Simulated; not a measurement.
# C, C2 sheet, C4 slab and more: relaxing cell and atoms, single point and relaxing the atoms, part 2 of 2

Aim: for C, C2 sheet, C4 slab and more, 6 runs in a chain (relaxing cell and atoms, single point and relaxing the atoms).

DFT PBE, scalar-relativistic, plane waves, PAW.

### Step 3. Single point: C2 sheet

Input file input.yaml:

```yaml
crystal:
  lattice:
    - [2.46, 0.0, 0.0]
    - [-1.23, 2.1304224933, 0.0]
    - [0.0, 0.0, 18.0]
  atoms:
    - { symbol: C, position: [0.0, 0.0, 0.5] }
    - { symbol: C, position: [0.3333333333, 0.6666666667, 0.5] }
scf:
  occupations: { method: gaussian, width: 0.05 }
output:
  forces: true
hamiltonian:
  xc: pbe
kpoints:
  mp_grid: { grid: [12, 12, 1] }
```

Launch:

```
$ dft run input.yaml --threads 8 --pin off --max-ram 14336MiB --backend cpu --events-out ev --progress --plain --runs-dir out
```

Standard output, cut to the lines that bear on the results:

```text
Warning: RAYON_NUM_THREADS=8 ignored (pool sized by the plan → 8); use --threads N
[...]
Pseudopotentials: kind: paw
Pseudopotential: C, paw, valence charge 4, recommended cutoff 420 eV (normal), C.paw
Functional definition: PBE
[...]
Crystal: 2 atoms, lattice volume = 94.335 Å³
Basis set: ecut = 420 eV, 1783 PW (Γ), exchange–correlation on 36×36×250 points (8 copies of the dense FFT grid, shifted against one another)
Bands: 8, of which v1, the nominal top of the filled ones, is band 4 counted from 1 (3 counted from 0)
Symmetry: 24 space group operations
Space group: P6/mmm (ITA 191), of the structure as read, at distance tolerance 4.6e-5 Å
k-points: 19 of 144
[...]
SCF iter   1: F=—  HF=-501.877768 eV  |F-HF|=—  |Δ(HF+E_count)|=         —  Δρ=1.77e-3  dr2=2.63e-3  ethr=1.77e-3  ⟨swp⟩=5.7  Hψ=1158  notcnv=0
[...]
SCF iter   6: F=-501.877814 eV  HF=-501.877814 eV  |F-HF|=2.95e-8  |Δ(HF+E_count)|=   7.05e-7  Δρ=7.47e-7  dr2=4.40e-10  ethr=2.69e-10  ⟨swp⟩=2.8  Hψ=550  notcnv=0
[...]
SCF converged after 6 iterations
Free energy (F): -501.877814 eV
[...]
E sigma→0 (E₀):  -501.877422 eV
Entropy (-TS):   -0.000784 eV (-0.392 meV/atom)
Fermi energy:    -2.119364 eV
[...]
--- Forces (eV/Å), atoms counted from 1 ---
  atom   1  C      0.00000000    -0.00000000    -0.00000000
  atom   2  C      0.00000000     0.00000000     0.00000000
[...]
```

Wall time 3.8 s (8 threads of AMD EPYC (Zen 3), shared host); peak memory 0.34 GiB.

### Step 4. Relaxing the atoms: C4 slab

Input file input.yaml:

```yaml
crystal:
  lattice:
    - [2.46, 0.0, 0.0]
    - [-1.23, 2.1304224933, 0.0]
    - [0.0, 0.0, 21.35]
  atoms:
    - { symbol: C, position: [0.0, 0.0, 0.5784543326] }
    - { symbol: C, position: [0.3333333333, 0.6666666667, 0.5784543326] }
    - { symbol: C, position: [0.0, 0.0, 0.4215456674] }
    - { symbol: C, position: [0.6666666667, 0.3333333333, 0.4215456674] }
scf:
  occupations: { method: gaussian, width: 0.05 }
output:
  forces: true
hamiltonian:
  xc: pbe
kpoints:
  mp_grid: { grid: [12, 12, 1] }
relax:
  f_tol: 0.003
  max_steps: 40
```

Launch:

```
$ dft run input.yaml --threads 8 --pin off --max-ram 14336MiB --backend cpu --events-out ev --progress --plain --runs-dir out
```

Standard output, cut to the lines that bear on the results:

```text
Warning: RAYON_NUM_THREADS=8 ignored (pool sized by the plan → 8); use --threads N
[...]
[... 3 set-up lines as earlier in the session ...]
[...]
Crystal: 4 atoms, lattice volume = 111.892 Å³
Basis set: ecut = 420 eV, 2117 PW (Γ), exchange–correlation on 36×36×288 points (8 copies of the dense FFT grid, shifted against one another)
Bands: 12, of which v1, the nominal top of the filled ones, is band 8 counted from 1 (7 counted from 0)
Symmetry: 12 space group operations
Space group: P-3m1 (ITA 164), of the structure as read, at distance tolerance 4.8e-5 Å
k-points: 19 of 144
[...]
SCF iter   1: F=—  HF=-1003.733194 eV  |F-HF|=—  |Δ(HF+E_count)|=         —  Δρ=1.86e-3  dr2=5.34e-3  ethr=1.77e-3  ⟨swp⟩=6.5  Hψ=1582  notcnv=0
[...]
SCF converged after 5 iterations
Free energy (F): -1003.759400 eV
[...]
E sigma→0 (E₀):  -1003.758969 eV
Entropy (-TS):   -0.000861 eV (-0.215 meV/atom)
Fermi energy:    -0.678244 eV
[...]
--- Forces (eV/Å), atoms counted from 1 ---
  atom   1  C      0.00000000    -0.00000000     0.00001861
  atom   2  C      0.00000000     0.00000000     0.00002563
  atom   3  C      0.00000000     0.00000000    -0.00001861
  atom   4  C      0.00000000    -0.00000000    -0.00002563
[...]
--- Relaxed structure (7 steps of the walk, 7 accepted, 0 SCFs on fresh bases) ---
  F+E_penalty+E_count = -1003.75939951 eV   max|allowed force component| = 2.563e-5 eV/Å
  atoms:
    - { symbol: C, position: [1.2519666582191415e-17, 1.5428491056353724e-32, 0.5979442958443199] }
    - { symbol: C, position: [0.3333333333333333, 0.6666666666666667, 0.5979514710198287] }
    - { symbol: C, position: [-1.2519666582191415e-17, -1.5428491056353724e-32, 0.4020557041556802] }
    - { symbol: C, position: [0.6666666666666667, 0.3333333333333333, 0.40204852898017135] }
```

It took 21 s on 8 threads of AMD EPYC (Zen 3), shared host; peak memory 0.42 GiB.

Relaxation path:

```
step  E - E(step 1) (eV/cell)  largest force component (eV/Å)
   1                   0.0000                          0.0678
   2                  -0.0221                          0.0219
   3                  -0.0238                          0.0422
   4                  -0.0253                          0.0041
   5                  -0.0256                          0.0017
   6                  -0.0257                          0.0003
   7                  -0.0257                          0.0000
```

Step 1 is the start.

### Step 5. Relaxing the atoms

Input file input.yaml:

```yaml
crystal:
  lattice:
    - [2.46, 0.0, 0.0]
    - [-1.23, 2.1304224933, 0.0]
    - [0.0, 0.0, 24.7]
  atoms:
    - { symbol: C, position: [0.0, 0.0, 0.6356275304] }
    - { symbol: C, position: [0.3333333333, 0.6666666667, 0.6356275304] }
    - { symbol: C, position: [0.0, 0.0, 0.5] }
    - { symbol: C, position: [0.6666666667, 0.3333333333, 0.5] }
    - { symbol: C, position: [0.0, 0.0, 0.3643724696] }
    - { symbol: C, position: [0.3333333333, 0.6666666667, 0.3643724696] }
scf:
  occupations: { method: gaussian, width: 0.05 }
output:
  forces: true
hamiltonian:
  xc: pbe
kpoints:
  mp_grid: { grid: [12, 12, 1] }
relax:
  f_tol: 0.003
  max_steps: 40
```

Launch:

```
$ dft run input.yaml --threads 8 --pin off --max-ram 14336MiB --backend cpu --events-out ev --progress --plain --runs-dir out
```

Standard output, cut to the lines that bear on the results:

```text
[...]
relax step   9: F+E_penalty+E_count = -1505.64042257 eV  Δ(F+E_penalty+E_count) = -4.992e-7 eV  max|allowed force component| = 2.280e-4 eV/Å  Δτ_max = 0.0046 Å  (6 SCF iters, accepted)
SCF converged after 6 iterations
Free energy (F): -1505.640423 eV
[...]
E sigma→0 (E₀):  -1505.639630 eV
Entropy (-TS):   -0.001585 eV (-0.264 meV/atom)
Fermi energy:    0.373445 eV
[...]
--- Forces (eV/Å), atoms counted from 1 ---
  atom   1  C     -0.00000000     0.00000000    -0.00021436
  atom   2  C     -0.00000000    -0.00000000     0.00022801
  atom   3  C      0.00000000    -0.00000000     0.00000000
  atom   4  C      0.00000000     0.00000000     0.00000000
  atom   5  C     -0.00000000     0.00000000     0.00021436
  atom   6  C     -0.00000000    -0.00000000    -0.00022801
[...]
--- Relaxed structure (9 steps of the walk, 9 accepted, 0 SCFs on fresh bases) ---
  F+E_penalty+E_count = -1505.64042257 eV   max|allowed force component| = 2.280e-4 eV/Å
  atoms:
    - { symbol: C, position: [-1.2335811384544475e-17, -1.850371707924008e-17, 0.6715880351620215] }
    - { symbol: C, position: [0.33333333333333326, 0.6666666666666665, 0.6715917223308724] }
    - { symbol: C, position: [-1.2335811384544406e-17, -1.8503717079240028e-17, 0.4999999999999999] }
    - { symbol: C, position: [0.6666666666666667, 0.33333333333333326, 0.4999999999999999] }
    - { symbol: C, position: [-1.2335811384544444e-17, -1.8503717079240065e-17, 0.3284119648379783] }
    - { symbol: C, position: [0.33333333333333326, 0.6666666666666665, 0.32840827766912745] }
```

Run time: 32 s. Hardware: 8 threads of AMD EPYC (Zen 3), shared host; peak memory 0.44 GiB.

The relaxation lowered the energy by 0.056 eV over 9 steps; the largest move was 0.89 Å.

### Step 6. Relaxing the atoms

Input file input.yaml:

```yaml
crystal:
  lattice:
    - [2.46, 0.0, 0.0]
    - [-1.23, 2.1304224933, 0.0]
    - [0.0, 0.0, 28.05]
  atoms:
    - { symbol: C, position: [0.0, 0.0, 0.679144385] }
    - { symbol: C, position: [0.3333333333, 0.6666666667, 0.679144385] }
    - { symbol: C, position: [0.0, 0.0, 0.559714795] }
    - { symbol: C, position: [0.6666666667, 0.3333333333, 0.559714795] }
    - { symbol: C, position: [0.0, 0.0, 0.440285205] }
    - { symbol: C, position: [0.3333333333, 0.6666666667, 0.440285205] }
    - { symbol: C, position: [0.0, 0.0, 0.320855615] }
    - { symbol: C, position: [0.6666666667, 0.3333333333, 0.320855615] }
scf:
  occupations: { method: gaussian, width: 0.05 }
output:
  forces: true
hamiltonian:
  xc: pbe
kpoints:
  mp_grid: { grid: [12, 12, 1] }
relax:
  f_tol: 0.003
  max_steps: 40
```

Launch:

```
$ dft run input.yaml --threads 8 --pin off --max-ram 14336MiB --backend cpu --events-out ev --progress --plain --runs-dir out
```

Standard output, cut to the lines that bear on the results:

```text
Warning: RAYON_NUM_THREADS=8 ignored (pool sized by the plan → 8); use --threads N
[...]
[... 3 set-up lines as earlier in the session ...]
[...]
Crystal: 8 atoms, lattice volume = 147.006 Å³
Basis set: ecut = 420 eV, 2763 PW (Γ), exchange–correlation on 36×36×384 points (8 copies of the dense FFT grid, shifted against one another)
Bands: 24, of which v1, the nominal top of the filled ones, is band 16 counted from 1 (15 counted from 0)
[... 1 set-up line as earlier in the session ...]
Space group: P-3m1 (ITA 164), of the structure as read, at distance tolerance 5.3e-5 Å
k-points: 19 of 144
[...]
SCF iter   1: F=—  HF=-2007.437196 eV  |F-HF|=—  |Δ(HF+E_count)|=         —  Δρ=2.16e-3  dr2=1.05e-2  ethr=1.77e-3  ⟨swp⟩=8.8  Hψ=2742  notcnv=0
[...]
  atom   6  C      0.00000000     0.00000000    -0.00012346
  atom   7  C     -0.00000000     0.00000000     0.00011470
  atom   8  C     -0.00000000    -0.00000000     0.00008188
[...]
--- Relaxed structure (11 steps of the walk, 11 accepted, 0 SCFs on fresh bases) ---
  F+E_penalty+E_count = -2007.52148255 eV   max|allowed force component| = 1.855e-4 eV/Å
  atoms:
    - { symbol: C, position: [4.039714074527174e-17, -1.0094813484137691e-32, 0.7270111302509932] }
    - { symbol: C, position: [0.33333333333333337, 0.6666666666666667, 0.7270154778655178] }
    - { symbol: C, position: [1.4053932727817858e-17, -1.4193006420981647e-32, 0.5763673601381848] }
    - { symbol: C, position: [0.6666666666666667, 0.3333333333333333, 0.5763654135017534] }
    - { symbol: C, position: [-1.4053932727817873e-17, 1.111936171834868e-32, 0.42363263986181515] }
    - { symbol: C, position: [0.3333333333333333, 0.6666666666666667, 0.42363458649824637] }
    - { symbol: C, position: [-4.039714074527178e-17, 4.128326708438398e-33, 0.27298886974900655] }
    - { symbol: C, position: [0.6666666666666667, 0.3333333333333333, 0.27298452213448204] }
```

It took 30 s on 8 threads of AMD EPYC (Zen 3), shared host; peak memory 0.56 GiB.

Step by step:

| step | energy from step 1 (eV/cell) | largest force component (eV/Å) |
| --- | --- | --- |
| 1 | 0.0000 | 0.0676 |
| 2 | -0.0323 | 0.0360 |
| 3 | -0.0553 | 0.0289 |
| 4 | -0.0697 | 0.0232 |
| 5 | -0.0771 | 0.0113 |
| 6 | -0.0809 | 0.0077 |
| 7 | -0.0824 | 0.0044 |
| 8 | -0.0828 | 0.0023 |
| 9 | -0.0829 | 0.0008 |
| 10 | -0.0829 | 0.0003 |
| 11 | -0.0829 | 0.0002 |

Step 1 is the start.

### Step 7. Relaxing the atoms

Input file input.yaml:

```yaml
crystal:
  lattice:
    - [2.46, 0.0, 0.0]
    - [-1.23, 2.1304224933, 0.0]
    - [0.0, 0.0, 34.75]
  atoms:
    - { symbol: C, position: [0.0, 0.0, 0.7410071942] }
    - { symbol: C, position: [0.3333333333, 0.6666666667, 0.7410071942] }
    - { symbol: C, position: [0.0, 0.0, 0.6446043165] }
    - { symbol: C, position: [0.6666666667, 0.3333333333, 0.6446043165] }
    - { symbol: C, position: [0.0, 0.0, 0.5482014388] }
    - { symbol: C, position: [0.3333333333, 0.6666666667, 0.5482014388] }
    - { symbol: C, position: [0.0, 0.0, 0.4517985612] }
    - { symbol: C, position: [0.6666666667, 0.3333333333, 0.4517985612] }
    - { symbol: C, position: [0.0, 0.0, 0.3553956835] }
    - { symbol: C, position: [0.3333333333, 0.6666666667, 0.3553956835] }
    - { symbol: C, position: [0.0, 0.0, 0.2589928058] }
    - { symbol: C, position: [0.6666666667, 0.3333333333, 0.2589928058] }
scf:
  occupations: { method: gaussian, width: 0.05 }
output:
  forces: true
hamiltonian:
  xc: pbe
kpoints:
  mp_grid: { grid: [12, 12, 1] }
relax:
  f_tol: 0.003
  max_steps: 40
```

Launch:

```
$ dft run input.yaml --threads 8 --pin off --max-ram 14336MiB --backend cpu --events-out ev --progress --plain --runs-dir out
```

Standard output, cut to the lines that bear on the results:

```text
Warning: RAYON_NUM_THREADS=8 ignored (pool sized by the plan → 8); use --threads N
[...]
[... 3 set-up lines as earlier in the session ...]
[...]
Crystal: 12 atoms, lattice volume = 182.119 Å³
Basis set: ecut = 420 eV, 3435 PW (Γ), exchange–correlation on 36×36×480 points (8 copies of the dense FFT grid, shifted against one another)
Bands: 36, of which v1, the nominal top of the filled ones, is band 24 counted from 1 (23 counted from 0)
[... 1 set-up line as earlier in the session ...]
Space group: P-3m1 (ITA 164), of the structure as read, at distance tolerance 5.7e-5 Å
k-points: 19 of 144
[...]
SCF iter   1: F=—  HF=-3011.142743 eV  |F-HF|=—  |Δ(HF+E_count)|=         —  Δρ=2.25e-3  dr2=1.38e-2  ethr=1.77e-3  ⟨swp⟩=14.2  Hψ=4845  notcnv=0  defer=12
[...]
    - { symbol: C, position: [0.3333333333333332, 0.6666666666666665, 0.8052716610352151] }
    - { symbol: C, position: [1.3363508257115984e-32, 1.1287608609750973e-32, 0.6833820302083631] }
    - { symbol: C, position: [0.6666666666666667, 0.3333333333333332, 0.6833806380055075] }
    - { symbol: C, position: [-8.08556510877468e-34, 1.5242666131521418e-33, 0.5607439916764732] }
    - { symbol: C, position: [0.3333333333333332, 0.6666666666666665, 0.5607437479131558] }
    - { symbol: C, position: [-9.927057905335758e-33, -1.8507158054252458e-33, 0.4392560083235267] }
    - { symbol: C, position: [0.6666666666666667, 0.3333333333333332, 0.4392562520868442] }
    - { symbol: C, position: [-7.09747798835627e-33, -3.548000490482124e-32, 0.31661796979163676] }
    - { symbol: C, position: [0.3333333333333332, 0.6666666666666665, 0.3166193619944927] }
    - { symbol: C, position: [7.56693448345772e-33, 3.5394625885303664e-32, 0.19473137478675132] }
    - { symbol: C, position: [0.6666666666666667, 0.3333333333333332, 0.19472833896478464] }
```

Run time: 74 s. Hardware: 8 threads of AMD EPYC (Zen 3), shared host; peak memory 0.72 GiB.

Step by step:

```csv
step,energy from step 1 (eV/cell),largest force component (eV/Å)
1,0.0000,0.0675
2,-0.0322,0.0356
3,-0.0663,0.0271
4,-0.0859,0.0227
5,-0.1038,0.0189
6,-0.1163,0.0103
7,-0.1249,0.0074
8,-0.1309,0.0049
9,-0.1350,0.0034
10,-0.1376,0.0020
11,-0.1391,0.0016
12,-0.1398,0.0012
13,-0.1399,0.0007
```

Step 1 is the start.

### Step 8. The runs side by side

The summary covers parts 1 to 2.

| step | system | k mesh | energy (eV) | gap on the mesh (eV) | time |
| --- | --- | --- | --- | --- | --- |
| 2 | C | 12×12×4 | -1003.764 | 0.00 | 1.8 min |
| 3 | C2 sheet | 12×12×1 | -501.877 | n/a | 3.8 s |
| 4 | C4 slab | 12×12×1 | -1003.759 | n/a | 21 s |
| 5 | C6 slab | 12×12×1 | -1505.640 | n/a | 32 s |
| 6 | C8 slab | 12×12×1 | -2007.521 | n/a | 30 s |
| 7 | C12 slab | 12×12×1 | -3011.283 | n/a | 74 s |

Totals of different systems or levels have different zeros; only balanced differences at one level mean anything.

```
            quantity                                                                       value
relaxed cell, step 2  a = 2.467 Å, b = 2.467 Å, c = 8.474 Å, α = 90.00°, β = 90.00°, γ = 120.00°
```

**Reading.** Against the measured lattice constant a of C, 2.463 Å (“The phonon dispersion of graphite by inelastic x-ray scattering”, 2007, arxiv:0705.2418), the calculated 2.467 Å is off by +0.1 %. 2 values of this kind are on record in papers (2.463 to 2.464 Å); this one was drawn at random among those near their median. A measured lattice constant c of C is 6.711 Å (quoted in “The phonon dispersion of graphite by inelastic x-ray scattering”, 2007, arxiv:0705.2418); the calculated 8.474 Å misses it by +26.3 %. So large a difference can come from the functional (as between layers that it hardly binds), but also from another choice of axes, another phase or a misread value. 2 values of this kind are on record in papers (6.711 to 6.712 Å); this one was drawn at random among those near their median. That is the cell relaxed with PBE, without thermal expansion or zero-point motion. This level has no dispersion term, which layered crystals need along their stacking axis. Layers here are held mostly by dispersion, which this level lacks, so their spacing and the stiffness across them are unreliable there.
